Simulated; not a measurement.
CaSi2:

```
Ca Si
1.0
     1.91913    1.10801    5.27851
    -1.91913    1.10801    5.27851
     0.00000   -2.21602    5.27851
Ca Si
1 2
Cartesian
  0.0000 0.0000 0.0000
  0.0000 0.0000 3.1171
  0.0000 0.0000 12.7185
```

The cell is a database's computed one.

| Item | Value |
| --- | --- |
| Program | unnamed code |
| Task | relaxation of cell and atoms |
| Functional | PBE |
| Dispersion | D4 |
| Potentials or basis | built-in PAW |
| Cutoff | 420 eV (not typed: the program's choice for these potentials) |
| k mesh | 8 × 8 × 8 |
| Occupations | fermi-dirac, width 0.05 eV |
| Spin | no spin polarisation |

At the start: volume 22.45 Å³/atom.

Task: Where does the relaxation end?

Result: It ends after 5 steps and the volume is 21.91 Å³/atom (-2.4 %); space group R-3m (No. 166, to 0.05 Å).

Step by step:
```tsv
step	energy change (eV)	largest force (eV/Å)	volume (Å³)
1	0.0000	0.1111	67.35
2	-0.0077	0.1090	65.27
3	-0.0091	0.0111	65.77
4	-0.0091	0.0054	65.73
5	-0.0090	0.0053	65.73
```

Final structure:
```
Ca Si
1.0
     1.90567    1.10024    5.22529
    -1.90567    1.10024    5.22529
     0.00000   -2.20048    5.22529
Ca Si
1 2
Direct
  0.00000 0.00000 0.00000
  0.19776 0.19776 0.19776
  0.80224 0.80224 0.80224
```

Caveat: the plane-wave basis is chosen anew once the cell has moved, so the energies of steps on either side of that aren't comparable.

Time and hardware: the PBE+D4 cell relaxation behind this (3 atoms in its input) took 7 s on 2 threads of Intel Xeon Platinum 8259CL (Skylake/Cascade Lake), with a peak memory of 0.42 GiB. The command was `dft run input.yaml --threads 2 --pin off --max-ram 5632MiB --backend cpu --events-out ev --progress --plain --runs-dir out`. The host was shared with other jobs. The program was a development build.
